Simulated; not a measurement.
# SnPt: the effect of functional

The system is SnPt.

```
Pt Sn
1.0
     4.04597    0.00000    0.00000
    -2.02298    3.50391    0.00000
     0.00000    0.00000    5.36697
Pt Sn
2 2
Cartesian
  0.0000 0.0000 2.6835
  0.0000 0.0000 0.0000
  2.0230 1.1680 4.0252
  0.0000 2.3359 1.3417
```

The cell isn't the ideal one: volume scaled by 0.96.

Alike in all runs:

* Program: an electronic-structure code
* Task: single point
* Potentials or basis: built-in PAW
* k mesh: 8 × 8 × 5
* Occupations: fermi-dirac, width 0.05 eV
* Spin: no spin polarisation

One run gave: pressure 5.1 GPa. Which functional did it use?
A. LDA
B. PBEsol
C. r2SCAN

A.

```csv
functional,cutoff,pressure (GPa)
LDA,420 eV (not typed: the program's choice for these potentials),5.1
PBEsol,420 eV (not typed: the program's choice for these potentials),8.7
r2SCAN,500 eV (not typed: the program's choice for these potentials),11.2
```

Caveats: the PAW data sets come from PBE, with cores solved anew for the run's functional, which leaves a small shift of forces and pressure.

Wall time of the runs with 4 atoms in the input: LDA single point, 3.2 s; PBEsol single point, 3.4 s; r2SCAN single point, 8.4 s. They ran on one thread of Intel Xeon at 2.3 GHz. This isn't a like-for-like benchmark. The hosts were shared, and the program was a development build.
